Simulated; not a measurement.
Level of theory: DFT PBE, scalar-relativistic, plane waves, PAW. All cells share a 420 eV cutoff and Γ-centred k meshes spaced at most about 0.3 Å⁻¹ (about 0.25 or finer for metals, 2π included). Spin is collinear.

All energies are static (0 K, no zero-point motion).

Two relaxed structures of RuF3:

1. (parallel moments up to 0.2 μB) Space group P-62m (No. 189), hexagonal, a = 5.534 Å, c = 2.721 Å. Ru is surrounded by 3 F at 1.82 Å; F has 1 Ru at 1.82 Å.

2. (parallel moments up to 0.6 μB) Space group R-3c (No. 167), trigonal, a = 5.091 Å, c = 13.866 Å. Ru has 6 F at 2.01 Å; F has 2 Ru at 2.01 Å.

Question: Which is lower in energy, and by how much?

Answer: Cell 2 is lower, by 0.40 eV/atom. Cell 1 has space group P-62m (No. 189), 18.0 Å³/atom and no gap on its mesh; cell 2 has the AlF3 type, space group R-3c (No. 167), 13.0 Å³/atom and no gap. Counting F atoms around Ru (those within 1.25 times the shortest such distance or 1.15 times the sum of covalent radii), cell 1 has Ru 3 and cell 2 has Ru 6. Origin: cell 1, invented; cell 2, reached from a cell as deposited in COD, among other starts.

Weakly bound directions are ill-defined at this level, which has no dispersion term (P-62m), and this can change margins and order among such cells. Another magnetic order may lie lower. Cells relaxed within their symmetry can be saddle points.
